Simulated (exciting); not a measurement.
# TiSe2 (P-3m1) in exciting: single point with RPBE+TS

Aim: the single point of TiSe2 with RPBE+TS.

The COD entry that gives the cell may itself be a prediction, so a difference from it is no test against experiment.

All numbers are computed with exciting sodium; they aren't measurements. Logs are shortened: lines on timing, memory, paths and dates and some standing lists are left out, and cuts for length are marked.

### 1 Starting point

The structure is trigonal, space group P-3m1 (No. 164). Conventional cell: a = 3.536 Å, b = 3.536 Å, c = 6.004 Å, α = 90.00°, β = 90.00°, γ = 120.00°. Se (site symmetry 3m) is surrounded by 3 Ti at 2.55 Å. Ti (site symmetry -3m) has 6 Se at 2.55 Å as nearest neighbours.

### 2 Single point, RPBE+TS, collinear spin, ferromagnetic start

Contents of input.xml:

```xml
<input>
  <title>TiSe2</title>
  <structure speciespath="./" tshift="false">
    <crystal scale="1.88972612463">
      <basevect>0.000000000000 3.536000000000 0.000000000000</basevect>
      <basevect>-3.062265827800 -1.768000000000 0.000000000000</basevect>
      <basevect>0.000000000000 0.000000000000 6.004000000000</basevect>
    </crystal>
    <species speciesfile="Se.xml" rmt="1.6">
      <atom coord="0.666666666700 0.333333333300 0.744800000000" bfcmt="0 0 0"/>
      <atom coord="0.333333333300 0.666666666700 0.255200000000" bfcmt="0 0 0"/>
    </species>
    <species speciesfile="Ti.xml" rmt="1.6">
      <atom coord="0.000000000000 0.000000000000 0.000000000000" bfcmt="0 0 -8"/>
    </species>
  </structure>
  <groundstate do="fromscratch" ngridk="7 7 3" rgkmax="8" gmaxvr="14" lmaxapw="10" lmaxmat="10" lmaxvr="8" stype="Methfessel-Paxton 1" swidth="0.00183747" nempty="28" ValenceRelativity="iora*" epsengy="1e-06" epspot="1e-06" maxscl="120" tforce="true" outputlevel="high" vdWcorrection="TSvdW" lradstep="2">
    <libxc exchange="XC_GGA_X_RPBE" correlation="XC_GGA_C_PBE"/>
    <spin reducebf="0.5"/>
  </groundstate>
  <properties>
    <TSvdW/>
  </properties>
</input>
```

Potentials or basis: all-electron LAPW+lo, shipped species files, valence relativity iora*.

The run is started by

```bash
$ OMP_NUM_THREADS=1 exciting_smp
```

INFO.OUT:

```text
================================================================================
EXCITING SODIUM started
[... 10 lines left out ...]

 Lattice vectors (cartesian) :
      0.0000000000      6.6820715767      0.0000000000
     -5.7868437354     -3.3410357883      0.0000000000
      0.0000000000      0.0000000000     11.3459156523

 Reciprocal lattice vectors (cartesian) :
     -0.5428853443      0.9403049990      0.0000000000
     -1.0857706886      0.0000000000      0.0000000000
      0.0000000000     -0.0000000000      0.5537838901

 Unit cell volume                           :     438.7250469028
 Brillouin zone volume                      :       0.5653887673

 Species :    1 (Se)
     parameters loaded from                 :    Se.xml
     name                                   :    selenium
     nuclear charge                         :     -34.00000000
     electronic charge                      :      34.00000000
     atomic mass                            :  143935.27480000
     muffin-tin radius                      :       1.60000000
     # of radial points in muffin-tin       :     349

     atomic positions (lattice) :
       1 :   0.66666667  0.33333333  0.74480000
       2 :   0.33333333  0.66666667  0.25520000

     magnetic fields (cartesian) :
       1 :   0.00000000  0.00000000  0.00000000
       2 :   0.00000000  0.00000000  0.00000000

 Species :    2 (Ti)
     parameters loaded from                 :    Ti.xml
     name                                   :    titanium
     nuclear charge                         :     -22.00000000
     electronic charge                      :      22.00000000
     atomic mass                            :   87256.20311000
     muffin-tin radius                      :       1.60000000
     # of radial points in muffin-tin       :     349

     atomic positions (lattice) :
       1 :   0.00000000  0.00000000  0.00000000

     magnetic fields (cartesian) :
       1 :   0.00000000  0.00000000 -8.00000000

 Total number of atoms per unit cell        :       3

 Spin treatment                             :    spin-polarised
 Global magnetic field (cartesian) :        0.00000000   0.00000000   0.00000000
 collinear magnetisation in z-direction

 Number of Bravais lattice symmetries       :      24
 Number of crystal symmetries               :      12

 k-point grid                               :       7    7    3
 Total number of k-points                   :      20
 k-point set is reduced with crystal symmetries

 R^MT_min * |G+k|_max (rgkmax)              :       8.00000000
 Species with R^MT_min                      :       1 (Se)
 Maximum |G+k| for APW functions            :       5.00000000
 Maximum |G| for potential and density      :      14.00000000
 Polynomial order for pseudochg. density    :       9

 G-vector grid sizes                        :      30    30    54
 Total number of G-vectors                  :   20301

 Maximum angular momentum used for
     APW functions                          :      10
     computing H and O matrix elements      :      10
     potential and density                  :       8
     inner part of muffin-tin               :       2

 Total nuclear charge                       :     -90.00000000
 Total electronic charge                    :      90.00000000
 Total core charge                          :      46.00000000
 Total valence charge                       :      44.00000000

 Effective Wigner radius, r_s               :       1.05184990

 Number of empty states                     :      28
 Total number of valence states             :     102

 Maximum Hamiltonian size                   :     983
 Maximum number of plane-waves              :     942
 Total number of local-orbitals             :      41

 Exchange-correlation type                  :     100
     libxc; exchange: Hammer, Hansen, and Norskov; correlation: Perdew, Burke & Ernzerhof (see libxc for references)

 Smearing scheme                            :    Methfessel-Paxton order 1, Phys. Rev. B 40, 3616 (1989)
 Smearing width                             :       0.00183747

[... 7 lines left out ...]
* Groundstate module started                                                   *
********************************************************************************
 Output level for this task is set to high

++++++++++++++++++++++++++++++++++++++++++++++++++++++++++++++++++++++++++++++++
[... 5 lines left out ...]
+ SCF iteration number :    1                                                  +
++++++++++++++++++++++++++++++++++++++++++++++++++++++++++++++++++++++++++++++++
 Total energy                               :     -5338.51497147
 _______________________________________________________________
 Fermi energy                               :         0.50480721
 Kinetic energy                             :      5959.65182783
 Coulomb energy                             :    -11090.07780433
 Exchange energy                            :      -203.69675497
 Correlation energy                         :        -4.39224000
 No external B-field energy in total energy
 Sum of eigenvalues                         :     -3160.29579031
 Effective potential energy                 :     -9119.94761814
 Coulomb potential energy                   :     -8850.27281612
 xc potential energy                        :      -269.67324033
 xc effective B-field energy                :        -0.00017790
 External B-field energy                    :         0.00000000
 Non-physical muffin-tin B-field energy     :        -0.00138379
 Hartree energy                             :      1573.30559596
 Electron-nuclear energy                    :    -11996.88400804
 Nuclear-nuclear energy                     :      -666.49939224
 Madelung energy                            :     -6664.94139626
 Core-electron kinetic energy               :         0.00000000
[... 478 lines left out ...]
 Moments :
     interstitial                           :         0.00019266
     moment in muffin-tin spheres :
                  atom     1    Se          :         0.00001595
                  atom     2    Se          :         0.00001595
                  atom     3    Ti          :         0.00054991
     total moment in muffin-tins            :         0.00058180
     total moment                           :         0.00077446

 RMS change in effective potential (target) :  0.444395E-01  ( 0.100000E-05)
 Absolute change in total energy   (target) :   2.72450      ( 0.100000E-05)
 Charge distance                   (target) :  0.428453E-02  ( 0.100000E-04)
 Abs. change in max-nonIBS-force   (target) :  0.491269      ( 0.500000E-04)

++++++++++++++++++++++++++++++++++++++++++++++++++++++++++++++++++++++++++++++++
[... 5 further cycles ...]
+ SCF iteration number :   16                                                  +
++++++++++++++++++++++++++++++++++++++++++++++++++++++++++++++++++++++++++++++++
 Total energy                               :     -5714.99810685
 _______________________________________________________________
 Fermi energy                               :         0.26345243
 Kinetic energy                             :      5839.41441046
 Coulomb energy                             :    -11335.48997599
 Exchange energy                            :      -214.61438567
 Correlation energy                         :        -4.30815565
 No external B-field energy in total energy
 Sum of eigenvalues                         :     -3307.77849052
 Effective potential energy                 :     -9147.19290098
 Coulomb potential energy                   :     -8863.20254877
 xc potential energy                        :      -283.99035219
 xc effective B-field energy                :        -0.00000001
 External B-field energy                    :         0.00000000
 Non-physical muffin-tin B-field energy     :        -0.00000000
 Hartree energy                             :      1805.78803497
 Electron-nuclear energy                    :    -12474.77861872
 Nuclear-nuclear energy                     :      -666.49939224
 Madelung energy                            :     -6903.88870160
 Core-electron kinetic energy               :         0.00000000
[... 483 lines left out ...]
 Moments :
     interstitial                           :         0.00000003
     moment in muffin-tin spheres :
                  atom     1    Se          :        -0.00000001
                  atom     2    Se          :        -0.00000001
                  atom     3    Ti          :         0.00000007
     total moment in muffin-tins            :         0.00000006
     total moment                           :         0.00000009

 RMS change in effective potential (target) :  0.154824E-08  ( 0.100000E-05)
 Absolute change in total energy   (target) :  0.174418E-06  ( 0.100000E-05)
 Charge distance                   (target) :  0.465732E-09  ( 0.100000E-04)
 Abs. change in max-nonIBS-force   (target) :  0.229881E-07  ( 0.500000E-04)

++++++++++++++++++++++++++++++++++++++++++++++++++++++++++++++++++++++++++++++++
| Convergency criteria checked for the last 2 iterations                       +
| Convergence targets achieved. Performing final SCF iteration                 +
++++++++++++++++++++++++++++++++++++++++++++++++++++++++++++++++++++++++++++++++
 Total energy                               :     -5715.03035748
 _______________________________________________________________
 Fermi energy                               :         0.26342055
 Kinetic energy                             :      5839.41356196
 Coulomb energy                             :    -11335.49126193
 Exchange energy                            :      -214.61458795
 Correlation energy                         :        -4.30816318
 No external B-field energy in total energy
 Sum of eigenvalues                         :     -3307.77841725
 Effective potential energy                 :     -9147.19197922
 Coulomb potential energy                   :     -8863.20134774
 xc potential energy                        :      -283.99063148
 xc effective B-field energy                :        -0.00000000
 External B-field energy                    :         0.00000000
 Non-physical muffin-tin B-field energy     :        -0.00000000
 Hartree energy                             :      1805.79052195
 Electron-nuclear energy                    :    -12474.78239164
 Nuclear-nuclear energy                     :      -666.49939224
 Madelung energy                            :     -6903.89058806
 Core-electron kinetic energy               :         0.00000000
 TS-vdW dispersion correction               :        -0.02990639

 DOS at Fermi energy (states/Ha/cell)       :        22.12853148

 Electron charges :
     core                                   :        46.00000000
     core leakage                           :         0.02088963
     valence                                :        44.00000000
     interstitial                           :        12.19697977
     charge in muffin-tin spheres :
                  atom     1    Se          :        29.71669043
                  atom     2    Se          :        29.71669043
                  atom     3    Ti          :        18.36963938
     total charge in muffin-tins            :        77.80302023
     total charge                           :        90.00000000

 Moments :
     interstitial                           :         0.00000001
     moment in muffin-tin spheres :
                  atom     1    Se          :        -0.00000000
                  atom     2    Se          :        -0.00000000
                  atom     3    Ti          :         0.00000003
     total moment in muffin-tins            :         0.00000002
     total moment                           :         0.00000004

++++++++++++++++++++++++++++++++++++++++++++++++++++++++++++++++++++++++++++++++
+ Self-consistent loop stopped                                                 +
++++++++++++++++++++++++++++++++++++++++++++++++++++++++++++++++++++++++++++++++
 STATE.OUT is written

--------------------------------------------------------------------------------
- Writing atomic positions and forces                                          -
--------------------------------------------------------------------------------

 Atomic positions (lattice) :
 atom     1  Se  :     0.66666667    0.33333333    0.74480000
 atom     2  Se  :     0.33333333    0.66666667    0.25520000
 atom     3  Ti  :     0.00000000    0.00000000    0.00000000

 Total atomic forces including IBS (cartesian) :
 atom     1  Se  :    -0.00000000   -0.00000000   -0.00630642
 atom     2  Se  :    -0.00000000   -0.00000000    0.00630642
 atom     3  Ti  :     0.00000000    0.00000000   -0.00000000

 Atomic force components including IBS (cartesian) :
 atom     1  Se  :     0.00000000   -0.00000000   -0.37005694   HF force
                 :     0.00000000   -0.00000000    0.37719972   core correction
                 :     0.00000000    0.00000000   -0.01223356   IBS correction
                 :     0.00000000    0.00000000   -0.00121565   TS-vdW force
 atom     2  Se  :     0.00000000    0.00000000    0.37005694   HF force
                 :    -0.00000000    0.00000000   -0.37719972   core correction
                 :    -0.00000000    0.00000000    0.01223356   IBS correction
                 :    -0.00000000   -0.00000000    0.00121565   TS-vdW force
 atom     3  Ti  :    -0.00000000    0.00000000    0.00000000   HF force
                 :     0.00000000   -0.00000000    0.00000000   core correction
                 :    -0.00000000   -0.00000000    0.00000000   IBS correction
                 :    -0.00000000    0.00000000   -0.00000000   TS-vdW force

********************************************************************************
* Groundstate module stopped                                                   *
********************************************************************************

================================================================================
| EXCITING SODIUM stopped                                                      =
================================================================================
```

It took 15 min on 1 thread of Intel Xeon Platinum 8259CL at 2.50GHz (Skylake/Cascade Lake), shared host; peak memory 0.21 GiB.

What came out:

```yaml
Free_energy: -155513.8983 eV
Band_gap_on_the_k_mesh: none (metal or under the smearing width)
Net_moment: 0.00 μB per cell
All_electrons_inside_the_program's_atomic_spheres: Se 29.72; Ti 18.37 (radii Se 1.6, Ti 1.6 bohr)
Dispersion_energy_per_atom: -0.271 eV
```

Caveat: rgkmax is low for these elements, so energy differences scatter by about 1 meV per atom.
